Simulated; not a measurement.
**ZrO2 with phosphorus replacing O: gradients before and after relaxing the atoms**

Start: a supercell of ZrO2 (fluorite type, Fm-3m) built from a computed structure from the Materials Project (it need not be an observed phase), with all atoms left at the host's positions.

Space group F-43m (No. 216); a = 10.1803 Å.

```csv
site,Wyckoff,site symmetry,x,y,z
Zr1,16e,.3m,0.3750,0.1250,0.3750
Zr4,16e,.3m,0.8750,0.8750,0.6250
P,4a,-43m,0.5000,0.0000,0.5000
O10,24g,2.mm,0.7500,0.0000,0.7500
O16,4b,-43m,0.0000,0.5000,0.0000
O17,4d,-43m,0.7500,0.7500,0.7500
O18,24f,2.mm,0.0000,0.7500,0.0000
O24,4c,-43m,0.2500,0.2500,0.2500
```

One atom of each set is listed; the run and its k-mesh use a cell of 24 atoms with edges of 7.20, 7.20, 7.20 Å.

All values are calculated (DFT, PBE, plane waves and PAW, scalar-relativistic, 420 eV cutoff, Γ-centred 3×3×3 k-points, Fermi–Dirac smearing 0.01 eV, cell charge -1), not measured.

The largest force at the start is 4.6 eV/Å. Relaxing the ions at fixed cell moves them by 0.123 Å at most (atom 20, O) and 0.082 Å rms. End positions:

Zr1 (0.3683, 0.1317, 0.3683)
Zr4 (0.8773, 0.8773, 0.6227)
P (0.5000, 0.0000, 0.5000)
O10 (0.7500, 0.0035, 0.7500)
O16 (0.0000, 0.5000, 0.0000)
O17 (0.7500, 0.7500, 0.7500)
O18 (0.0000, 0.7379, 0.0000)
O24 (0.2500, 0.2500, 0.2500)

| site | moved (Å) | first shell before | first shell after | V_zz before (10²¹ V/m²) | η before |
| --- | --- | --- | --- | --- | --- |
| Zr1 | 0.118 | 7 O at 2.20 Å, 1 P at 2.20 Å | 7 O at 2.09–2.31 Å, 1 P at 2.32 Å | -5.05 | 0.00 |
| Zr4 | 0.040 | 8 O at 2.20 Å | 8 O at 2.12–2.24 Å | 0.56 | 0.00 |
| P | 0.000 | 4 Zr at 2.20 Å | 4 Zr at 2.32 Å | 0.00 | – |
| O10 | 0.035 | 4 Zr at 2.20 Å | 4 Zr at 2.15–2.24 Å | 0.26 | 0.44 |
| O18 | 0.123 | 4 Zr at 2.20 Å | 4 Zr at 2.12–2.31 Å | 0.34 | 0.33 |

Question: What are V_zz and η after the relaxation?

Answer: 

```tsv
site	V_zz after	η after	change of V_zz
Zr1	-7.89	0.00	-2.84
Zr4	0.26	0.00	-0.30
P	0.00	–	0.00
O10	0.41	0.46	–
O18	0.84	0.66	–
```

The largest change of V_zz along a kept axis is on Zr1, from -5.05 to -7.89. In per cent, |V_zz| changes by -52 to +56 on Zr (all sites that start above 0.5). On O18, O10 the largest principal value lies along another axis in the second run, so the two V_zz can't be compared directly. Other sites without a gradient aren't listed.

The defect repeats with the cell of 24 atoms, so it feels its images: sites between two images don't show the values beside a lone defect, and zeros or small values of η there can come from the images' arrangement. This high-symmetry form of ZrO2 is unstable when cold, to shifts of the oxygen columns, towards the tetragonal form. The symmetry of the cell holds that distortion back, wholly or in part, and it would change the field gradients, the more the larger the distortion. A uniform background compensates the cell's charge. Without spin–orbit coupling (the program notes it for Zr) the gradients can shift by some per cent, and by up to a factor of two, as the program warns. The cell keeps the host's lattice, where the PBE pressure is 17 GPa (in a charged cell this depends on the convention for the mean potential).
Before: The neighbours have not yet relaxed around the defect (largest force 4.6 eV/Å), so the values at and beside it are those of a strained start, not of the defect in a real crystal.
After: The relaxation keeps the site symmetry -43m of the start, so the impurity can't leave its site; a start off the site could end lower.

Timing: of two timed runs behind this (inputs of 24 atoms), the shorter took 24 s of wall time and the longer 64 s, on one thread of Arm Neoverse V1. Launch command: `dft run input.yaml --threads 1 --pin off --max-ram 2560MiB --backend cpu --events-out ev --progress --plain --runs-dir out`. The machines were shared with other jobs. The program was a development build.
